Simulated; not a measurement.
# CaH12Br2O6: a single-point run

Wanted: field gradients for CaH12Br2O6.

Method: DFT, PBE, plane-wave PAW, default files, scalar-relativistic.

## Step 1: The structure to begin with

The structure is trigonal, space group P321 (No. 150). Conventional cell: a = 8.164 Å, b = 8.164 Å, c = 4.016 Å, α = 90.00°, β = 90.00°, γ = 120.00°. Ca (site symmetry 32) is surrounded by 9 O at 2.47 to 2.62 Å. H (site symmetry 1) is surrounded by 1 O at 0.98 Å. Br (site symmetry 3) has 6 H at 2.42 Å as nearest neighbours. O (site symmetry 2) is surrounded by 2 H at 0.98 Å.

As a file:

```
Ca H Br O
1.0
     8.16400    0.00000    0.00000
    -4.08200    7.07023    0.00000
     0.00000    0.00000    4.01600
Ca H Br O
1 12 2 6
Direct
  0.00000 0.00000 0.00000
  0.78080 0.11310 0.49250
  0.88690 0.66770 0.49250
  0.33230 0.21920 0.49250
  0.11310 0.78080 0.50750
  0.66770 0.88690 0.50750
  0.21920 0.33230 0.50750
  0.42330 0.10390 0.92090
  0.89610 0.31940 0.92090
  0.68060 0.57670 0.92090
  0.10390 0.42330 0.07910
  0.31940 0.89610 0.07910
  0.57670 0.68060 0.07910
  0.33333 0.66667 0.44350
  0.66667 0.33333 0.55650
  0.79350 0.00000 0.50000
  0.00000 0.79350 0.50000
  0.20650 0.20650 0.50000
  0.30210 0.00000 0.00000
  0.00000 0.30210 0.00000
  0.69790 0.69790 0.00000
```

## Step 2: The run

input.yaml

```yaml
crystal:
  lattice:
    - [8.164, 0.0, 0.0]
    - [-4.082, 7.0702313965, 0.0]
    - [0.0, 0.0, 4.016]
  atoms:
    - { symbol: Ca, position: [0.0, 0.0, 0.0] }
    - { symbol: H, position: [0.7808, 0.1131, 0.4925] }
    - { symbol: H, position: [0.8869, 0.6677, 0.4925] }
    - { symbol: H, position: [0.3323, 0.2192, 0.4925] }
    - { symbol: H, position: [0.1131, 0.7808, 0.5075] }
    - { symbol: H, position: [0.6677, 0.8869, 0.5075] }
    - { symbol: H, position: [0.2192, 0.3323, 0.5075] }
    - { symbol: H, position: [0.4233, 0.1039, 0.9209] }
    - { symbol: H, position: [0.8961, 0.3194, 0.9209] }
    - { symbol: H, position: [0.6806, 0.5767, 0.9209] }
    - { symbol: H, position: [0.1039, 0.4233, 0.0791] }
    - { symbol: H, position: [0.3194, 0.8961, 0.0791] }
    - { symbol: H, position: [0.5767, 0.6806, 0.0791] }
    - { symbol: Br, position: [0.3333333333, 0.6666666667, 0.4435] }
    - { symbol: Br, position: [0.6666666667, 0.3333333333, 0.5565] }
    - { symbol: O, position: [0.7935, 0.0, 0.5] }
    - { symbol: O, position: [0.0, 0.7935, 0.5] }
    - { symbol: O, position: [0.2065, 0.2065, 0.5] }
    - { symbol: O, position: [0.3021, 0.0, 0.0] }
    - { symbol: O, position: [0.0, 0.3021, 0.0] }
    - { symbol: O, position: [0.6979, 0.6979, 0.0] }
kpoints:
  mp_grid: { grid: [1, 1, 1] }
scf:
  occupations: { method: fermi_dirac, width: 0.02 }
  max_iter: 80
hamiltonian:
  xc: pbe
  pseudopotentials: { kind: paw }
output:
  forces: true
  stress: true
  populations: true
  efg:
    quadrupole_moments_barn: { Ca: -0.0408, H: 0.00285783, Br: 0.2579, O: -0.02558 }
    contact_densities: true
```

Launch:

```
$ dft run input.yaml --threads 1 --pin off --max-ram 2560MiB --backend cpu --events-out ev --progress --plain --runs-dir out
```

Q: Will this input give a usable result? If not, why, and what should change?

This run ends as converged. Convergence says nothing about whether the input makes sense.

In the input, kpoints.mp_grid.grid is [1, 1, 1]. Band dispersion is ignored when only one k-point is used.

The test: set kpoints.mp_grid.grid to [4, 4, 6].

Cost: of two timed runs behind this (inputs of 21 atoms), the shorter took 5.3 s of wall time and the longer 29 s, on one thread of AMD EPYC 7R43 (Zen 3). The hosts were shared, so the times are rough. The program was a development build.
